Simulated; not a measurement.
## TaS2 under changes of volume

One of the cells (20.351 Å³/atom); the others are scaled copies at fixed shape and fractional positions:

```
Ta S
1.0
     1.66881    0.96349    6.32841
    -1.66881    0.96349    6.32841
     0.00000   -1.92698    6.32841
Ta S
1 2
Direct
  0.16675 0.16675 0.16675
  0.41845 0.41845 0.41845
  0.58181 0.58181 0.58181
```

Measurements of this composition are mostly on another form, of space group No. 194.

* Program: an electronic-structure code
* Functional: LDA
* Potentials or basis: built-in PAW
* Cutoff: 420 eV (not typed: the program's choice for these potentials)
* k mesh: 9 × 9 × 9
* Occupations: fermi-dirac, width 0.05 eV
* Spin: no spin polarisation

```csv
volume (Å³/atom),energy over the lowest point (meV/atom),pressure (GPa),largest force (eV/Å)
19.130,?,?,?
19.537,0.00,-0.3,0.352
19.944,4.26,-3.0,0.019
20.351,15.05,-5.4,0.299
20.758,31.71,-7.6,0.583
21.165,53.63,-9.6,0.847
21.572,80.25,-11.3,1.091
```

Task: What does the run at 19.130 Å³/atom give?

Result: Energy over the lowest point 3.03 meV/atom; pressure 2.8 GPa; largest force 0.713 eV/Å.

Worked out: A Birch-Murnaghan fit of order 3 (a polynomial in V^(-2/3)) to the other rows has its minimum at 19.50 Å³/atom, just outside them, with B0 = V·E''(V) = 139 GPa and B' = 4.3 at fixed shape and positions, which overstates the stiffness. It gives 3.05 meV/atom at 19.130 Å³/atom, against the run's 3.03, and -dE/dV = 2.7 GPa, against 2.8.

Energies are extrapolated to zero smearing.

Caveats: the PAW data sets come from PBE, with cores solved anew for the run's functional, which leaves a small shift of forces and pressure; forces of over 1 eV/Å show positions far from the minimum, so gaps and moduli don't describe the material at rest (some runs).

Run times: 7 timed runs behind this (LDA single point; inputs of 3 atoms) took 4 to 7 s of wall time each (median 4.9 s), on 2 threads of Intel Xeon at 2.7 GHz. Launch command: `dft run input.yaml --threads 2 --pin off --max-ram 5632MiB --backend cpu --events-out ev --progress --plain --runs-dir out`. The hosts were shared, and the program was a development build.
